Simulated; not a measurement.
# TaC (Fm-3m): a series of runs

The runs below take TaC through single point, with PBE.

All numbers are computed with an electronic-structure code; they aren't measurements. Logs are shortened: lines on timing, memory, paths and dates and some standing lists are left out, and cuts for length are marked.

**1. Starting point**

Symmetry: Fm-3m, No. 225, cubic system. Conventional cell: a = 4.446 Å, b = 4.446 Å, c = 4.446 Å, α = 90.00°, β = 90.00°, γ = 90.00°. Ta (site symmetry m-3m) has 6 C at 2.22 Å as nearest neighbours. C (site symmetry m-3m) is surrounded by 6 Ta at 2.22 Å.

**2. Single point, PBE**

input.yaml reads:

```yaml
crystal:
  lattice:
    - [0.0, 2.223, 2.223]
    - [2.223, 0.0, 2.223]
    - [2.223, 2.223, 0.0]
  atoms:
    - { symbol: Ta, position: [0.0, 0.0, 0.0] }
    - { symbol: C, position: [0.5, 0.5, 0.5] }
kpoints:
  mp_grid: { grid: [6, 6, 6] }
scf:
  occupations: { method: fermi_dirac, width: 0.04 }
hamiltonian:
  xc: pbe
  pseudopotentials: { kind: all_electron, lapw: { basis_error: 0.004 } }
output:
  forces: true
  stress: true
  eigenvalues: true
```

Potentials or basis: all-electron LAPW, scalar-relativistic.

On the command line:

```sh
$ dft run input.yaml --threads 1 --pin off --max-ram 3072MiB --backend cpu --events-out ev --progress --plain --runs-dir out
```

What it wrote:

```text
Warning: RAYON_NUM_THREADS=1 ignored (pool sized by the plan → 1); use --threads N
LAPW: plane waves up to 8.538 Å⁻¹, error target 4.0e-3 eV per atom; small_component_spin mean_spin; C in spheres of 0.907 Å, 6 of its electrons in bands, Dirac shells []; Ta in spheres of 1.316 Å, 43 of its electrons in bands, Dirac shells [] (how accurate: hamiltonian.pseudopotentials.lapw.basis_error, Limitations)
Engine: dft, aarch64-unknown-linux-gnu
Pseudopotentials: kind: all_electron
Pseudopotential: Ta, LAPW, valence charge 43, lapw/all_electron/scalar/gaussian/Ta, Koelling and Harmon's equation, gaussian nucleus
Pseudopotential: C, LAPW, valence charge 6, lapw/all_electron/scalar/gaussian/C, Koelling and Harmon's equation, gaussian nucleus
Functional definition: PBE
  parameter kappa = 0.804
  parameter beta = 0.06672455060314922
  exchange = pbe_x(kappa = kappa, mu = beta*pi^2/3)
  correlation = pbe_c(beta = beta)
Crystal: 2 atoms, lattice volume = 21.971 Å³
Basis set: ecut = 277.74555716137775 eV, 259 PW (Γ), exchange–correlation at level 2
Bands: 30, of which v1, the nominal top of the filled ones, is band 25 counted from 1 (24 counted from 0)
Symmetry: 48 space group operations
Space group: Fm-3m (ITA 225), of the structure as read, at distance tolerance 2.8e-5 Å
k-points: 16 of 216
Non-local potential: Ta, projectors of the file, none
Non-local potential: C, projectors of the file, none
Initial density: superposition of atomic densities (chi_scale 0.1, normalization cell, long waves kept (reshape's long-wave potential 0.00 eV rms))
Initial wavefunctions: plane waves of lowest kinetic energy (no species holds an atomic orbital)
Functional: x = pbe(κ = 0.804, μ = 0.2195149727645171), c = pbe(β = 0.06672455060314922)
iter 1 solved again at ethr=1.15e-2 eV; its pass at ethr=1.00e-1 eV (dr2=5.65e0 eV) is discarded
SCF iter   1: F=—  HF=-425609.229258 eV  |F-HF|=—  |Δ(HF+E_count)|=         —  Δρ=1.41e-1  dr2=5.66e0  ethr=1.15e-2  ⟨swp⟩=2.0  Hψ=2872  notcnv=0
preconditioner: auto → none  [insulator: Δε(μ)=0.488 eV  Ē_g=23.379 eV  σ=0.040 eV  W_gap=0.66  n_scr=14 (ndim 8)  ℏωp=42.7 eV  f_vac=0.000  D(μ)=0.96/eV (n_scr^D=8)  ε∞_Penn≈4.3]
SCF iter   2: F=—  HF=-425608.100257 eV  |F-HF|=—  |Δ(HF+E_count)|=    1.13e0  Δρ=8.51e-2  dr2=1.87e0  ethr=1.15e-2  ⟨swp⟩=3.0  Hψ=1463  notcnv=0
iter 3 solved again at ethr=3.65e-5 eV; its pass at ethr=3.82e-3 eV (dr2=1.79e-2 eV) is discarded
SCF iter   3: F=—  HF=-425607.144402 eV  |F-HF|=—  |Δ(HF+E_count)|=   9.56e-1  Δρ=1.17e-2  dr2=1.79e-2  ethr=3.65e-5  ⟨swp⟩=2.0  Hψ=2522  notcnv=0
SCF iter   4: F=—  HF=-425607.141288 eV  |F-HF|=—  |Δ(HF+E_count)|=         —  Δρ=4.84e-3  dr2=3.23e-3  ethr=3.65e-5  ⟨swp⟩=2.0  Hψ=1412  notcnv=0
the basis was enlarged: its passes take 137.0 KiB over the memory plan, 1 of 1 planned eigensolver slots
SCF iter   5: F=—  HF=-425607.141265 eV  |F-HF|=—  |Δ(HF+E_count)|=   2.22e-5  Δρ=7.00e-4  dr2=5.91e-5  ethr=6.60e-6  ⟨swp⟩=2.0  Hψ=1403  notcnv=0
SCF iter   6: F=—  HF=-425607.141078 eV  |F-HF|=—  |Δ(HF+E_count)|=   1.87e-4  Δρ=9.23e-5  dr2=1.43e-6  ethr=1.21e-7  ⟨swp⟩=3.0  Hψ=1458  notcnv=0
SCF iter   7: F=—  HF=-425607.141074 eV  |F-HF|=—  |Δ(HF+E_count)|=   4.01e-6  Δρ=2.51e-5  dr2=7.91e-8  ethr=2.92e-9  ⟨swp⟩=2.7  Hψ=1431  notcnv=0
SCF iter   8: F=-425607.141074 eV  HF=-425607.141074 eV  |F-HF|=5.82e-10  |Δ(HF+E_count)|=   6.36e-8  Δρ=2.59e-6  dr2=7.01e-10  ethr=1.61e-10  ⟨swp⟩=2.9  Hψ=1445  notcnv=0
SCF 1 converged in 8 iterations: F = -425607.141074 eV  dr2 = 7.01e-10
SCF converged after 8 iterations
Free energy (F): -425607.141074 eV
Harris-Foulkes:  -425607.141074 eV  (|F-HF|=5.82e-10)
Internal energy: -425607.132803 eV  (E = F + TS)
E sigma→0 (E₀):  -425607.136938 eV
Entropy (-TS):   -0.008271 eV (-4.136 meV/atom)
Fermi energy:    25.232536 eV
--- Per-component energies (eV) ---
  E_band       = -4534.791366
  E_kinetic    = 474971.512546
  E_xc         = -8772.077424
  E_electrostatic = -891806.567924  (all electrons and nuclei)
  E_smearing   = -0.008271  (= −TS)
  E_closure    = 0.000000  (closes the sum)
  E_atoms      = -425587.002380  (free atoms, spherical and without spin; not in F)
  Σ components = -425607.141074   (vs F -425607.141074, Δ=0.00e0)
  Basis errors (estimates in eV, not in F): energy 1.6e-3 per atom: plane waves 1.4e-3 (7.7e-4 summed), levels above the bands 1.4e-109, relativity 8.3e-8, radial functions 1.6e-4, core shells 1.9e-7; eigenvalues (radial functions only) 1.4e-5; not estimated: angular momenta, meshes, grids; target (lapw.basis_error) 4.0e-3; muffin-tin radii C 0.907 Å, Ta 1.316 Å
--- Forces (eV/Å), atoms counted from 1 ---
  atom   1  Ta    -0.00000000     0.00000000     0.00000000
  atom   2  C      0.00000000    -0.00000000    -0.00000000
  max |Σ_I F_I| component: 1.97e-30 eV/Å
--- Stress (GPa, compression-positive) ---
        6.446317      -0.000000      -0.000000
       -0.000000       6.446317       0.000000
       -0.000000       0.000000       6.446317
  P = ⅓ Tr σ = 6.4463 GPa (64.463 kbar)
--- Band table (eV; the first three rows and the last of 16) ---
  k-point 0: bands = ["-370.7093", "-370.7093", "-370.7093", "-240.6453", "-192.2647", "-192.2647", "-192.2647", "-192.2618", "-192.2618", "-43.3976", "-9.6717", "-9.6717", "-9.6717", "4.8219", "4.8219", "4.8219", "4.8221", "4.8710", "4.8710", "4.8710", "10.4343", "23.9735", "23.9735", "23.9735", "24.7712", "24.7712", "24.7712", "25.9864", "25.9864", "31.8895"]
  k-point 1: bands = ["-370.7093", "-370.7093", "-370.7093", "-240.6453", "-192.2647", "-192.2647", "-192.2647", "-192.2618", "-192.2618", "-43.3857", "-9.8644", "-9.6911", "-9.6911", "4.8181", "4.8291", "4.8299", "4.8299", "4.8622", "4.8622", "4.8714", "11.1946", "21.5587", "22.2095", "22.2095", "24.9337", "24.9337", "25.8251", "29.1148", "29.1148", "33.1391"]
  k-point 2: bands = ["-370.7093", "-370.7093", "-370.7093", "-240.6453", "-192.2647", "-192.2647", "-192.2647", "-192.2618", "-192.2618", "-43.3617", "-10.2316", "-9.7297", "-9.7297", "4.8105", "4.8393", "4.8393", "4.8435", "4.8521", "4.8521", "4.8722", "13.1001", "18.5907", "20.3970", "20.3970", "26.7551", "26.7551", "27.0597", "33.0090", "33.0090", "33.4266"]
  k-point 15: bands = ["-370.7093", "-370.7093", "-370.7093", "-240.6453", "-192.2647", "-192.2647", "-192.2647", "-192.2618", "-192.2618", "-43.3336", "-10.2275", "-10.0294", "-9.9364", "4.8360", "4.8395", "4.8401", "4.8461", "4.8491", "4.8496", "4.8567", "13.1635", "20.3288", "20.4036", "20.7000", "25.3477", "28.3479", "29.4839", "29.9389", "31.9980", "36.1906"]
```

Run time: 2.9 s. Hardware: 1 thread of Arm Neoverse V2, shared host; peak memory 0.23 GiB.

Results:

- Free energy: -425607.1411 eV
- Pressure: 6.4 GPa
- Band gap on the k mesh: none (metal or under the smearing width)

Levels at points of the mesh, in eV from the Fermi level:
| k point | band 21 | band 22 | band 23 | band 24 | band 25 | band 26 | band 27 | band 28 | band 29 | band 30 |
| --- | --- | --- | --- | --- | --- | --- | --- | --- | --- | --- |
| (0.00, 0.00, 0.00) | -14.80 | -1.26 | -1.26 | -1.26 | -0.46 | -0.46 | -0.46 | 0.75 | 0.75 | 6.66 |
| (0.00, 0.00, -0.50) | -10.32 | -8.71 | -5.46 | -5.46 | 2.84 | 2.84 | 3.81 | 5.42 | 10.09 | 10.09 |
| (0.00, -0.50, -0.50) | -12.71 | -4.57 | -4.50 | -1.73 | -1.73 | 2.74 | 4.24 | 4.24 | 7.05 | 8.28 |

Caveat: the k mesh is coarse (spacing up to 0.41 Å⁻¹), so the values aren't converged; the k mesh is thin for a metal, which can move the energy by tens of meV per atom.

**3. Single point, PBE**

input.yaml reads:

```yaml
crystal:
  lattice:
    - [0.0, 2.223, 2.223]
    - [2.223, 0.0, 2.223]
    - [2.223, 2.223, 0.0]
  atoms:
    - { symbol: Ta, position: [0.0, 0.0, 0.0] }
    - { symbol: C, position: [0.5, 0.5, 0.5] }
kpoints:
  mp_grid: { grid: [10, 10, 10] }
scf:
  occupations: { method: gaussian, width: 0.022 }
hamiltonian:
  xc: pbe
  pseudopotentials: { kind: all_electron, lapw: { basis_error: 0.001 } }
output:
  forces: true
  stress: true
  eigenvalues: true
```

Potentials or basis: all-electron LAPW, scalar-relativistic.

On the command line:

```sh
$ dft run input.yaml --threads 1 --pin off --max-ram 3072MiB --backend cpu --events-out ev --progress --plain --runs-dir out
```

Wall time 8.9 s (1 thread of Arm Neoverse V2, shared host); peak memory 0.32 GiB.

Results (log left out):

| Property | Result |
| --- | --- |
| Free energy | -425607.1570 eV |
| Pressure | 6.5 GPa |
| Band gap on the k mesh | none (metal or under the smearing width) |

Levels at points of the mesh, in eV from the Fermi level:
```
             k point  band 23  band 24  band 25  band 26  band 27  band 28
  (0.00, 0.00, 0.00)    -1.26    -1.26    -0.42    -0.42    -0.42     0.75
 (0.00, 0.00, -0.50)    -5.44    -5.44     2.84     2.84     3.82     5.43
(0.00, -0.50, -0.50)    -4.50    -1.69    -1.69     2.73     4.23     4.23
```

The run has no spin-orbit coupling, so splittings on Ta are missing.
